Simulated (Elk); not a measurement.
## Response of CdSe to small distortions

```
CELL_PARAMETERS angstrom
4.34609 0.00000 0.00000
-2.17304 3.76382 0.00000
0.00000 0.00000 7.08984
ATOMIC_POSITIONS crystal
Cd 0.66667 0.33333 0.49995
Cd 0.33333 0.66667 0.99995
Se 0.66667 0.33333 0.87591
Se 0.33333 0.66667 0.37591
```

Atoms are numbered in the order listed.

Structure from Materials Project entry mp-1070 (possibly hypothetical), not relaxed further.

Computed with DFT, PBE, all-electron APW+lo, Dirac cores, scalar-relativistic bands in Elk 11.2.3 with local patches.

The runs use a Γ-centred 6×6×4 k mesh, Fermi–Dirac smearing of 0.0136 eV, R·Kmax = 8 on the mean sphere radius, lmax = 10, no spin polarisation; no run of a second program bears this one out, and levels, gaps and moments can depend on Elk's basis and start.

Semilocal functionals give too small gaps.

x, y and z are the Cartesian axes of the cell as listed; fractional coordinates follow a strain, and an engineering shear is twice the off-diagonal strain component.

Vzz stands for the principal value of largest size of the field-gradient tensor, whatever its axis.

Spin–orbit coupling is left out, which moves gradients at and beside heavy atoms by some per cent and at worst by a factor of two.

(1) One change gave: Vzz in 10²¹ V/m²: Cd1 0.27 → -1.11 (η = 0.15), Cd2 0.27 → -1.53 (η = 0.90), Se3 0.23 → 0.87 (η = 0.32), Se4 0.23 → 1.46 (η = 0.15); gap on the k mesh 0.59 → 0.56 eV. Which change was it?
A. equal xy, yz and zx engineering shear strains of -1 %
B. equal xy, yz and zx engineering shear strains of +3 %
C. equal xy, yz and zx engineering shear strains of -2 %
D. equal xy, yz and zx engineering shear strains of -3 %
E. equal xy, yz and zx engineering shear strains of +2 %

Answers

(1) E. For equal xy, yz and zx engineering shear strains of -3 %: Vzz in 10²¹ V/m²: Cd1 0.27 → 1.58 (η = 0.52), Cd2 0.27 → -2.40 (η = 0.64), Se3 0.23 → -1.35 (η = 0.25), Se4 0.23 → -2.13 (η = 0.18); gap on the k mesh 0.59 → 0.52 eV. For equal xy, yz and zx engineering shear strains of -1 %: Vzz in 10²¹ V/m²: Cd1 0.27 → 0.55 (η = 0.76), Cd2 0.27 → -0.87 (η = 0.41), Se3 0.23 → -0.47 (η = 0.62), Se4 0.23 → -0.74 (η = 0.39); gap on the k mesh 0.59 → 0.57 eV. For equal xy, yz and zx engineering shear strains of -2 %: Vzz in 10²¹ V/m²: Cd1 0.27 → 1.06 (η = 0.60), Cd2 0.27 → -1.63 (η = 0.58), Se3 0.23 → -0.90 (η = 0.35), Se4 0.23 → -1.44 (η = 0.23); gap on the k mesh 0.59 → 0.55 eV. For equal xy, yz and zx engineering shear strains of +3 %: gap on the k mesh 0.59 → 0.55 eV.

Timing: 6 timed runs behind this (inputs of 4 atoms) took 6.5 to 13 min of wall time each (median 12 min), on one thread of Arm Neoverse V2 or Intel Xeon 6975P-C (Granite Rapids). Launch command: `OMP_NUM_THREADS=1 elk`. The hosts were shared, so the times are rough.
